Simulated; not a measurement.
**ZrNi: the effect of functional**

ZrNi:

```
Zr Ni
1.0
     1.63400   -4.96850    0.00000
     1.63400    4.96850    0.00000
     0.00000    0.00000    4.10100
Zr Ni
2 2
Direct
  0.36090 0.63910 0.75000
  0.63910 0.36090 0.25000
  0.08170 0.91830 0.75000
  0.91830 0.08170 0.25000
```

Alike in all runs:

```yaml
Program: an electronic-structure code
Task: band structure
Potentials_or_basis: all-electron LAPW, scalar-relativistic
Cutoff: 255 eV (chosen from the basis error)
Basis_error_allowed: 0.002 eV/atom
k_mesh: 9 × 9 × 7
Occupations: fermi-dirac, width 0.05 eV
Spin: collinear spin, ferromagnetic start
Starting_moments: "[0.0, 0.0, 1.0, 1.0] μB"
```

| functional | pressure (GPa) | largest force (eV/Å) |
| --- | --- | --- |
| PBEsol | ? | ? |
| LDA | -8.7 | 0.19 |
| r2SCAN | -1.1 | 0.11 |

Problem. What does the run with functional PBEsol give?

Solution. Pressure -4.5 GPa; largest force 0.08 eV/Å.

Caveats: the starting moments weren't kept.

Wall time of the runs with 4 atoms in the input: LDA band structure, 78 s; PBEsol band structure, 79 s; r2SCAN band structure, 2 min. They ran on 4 threads of Arm Neoverse V1. This isn't a like-for-like benchmark. The hosts were shared, and the program was a development build.
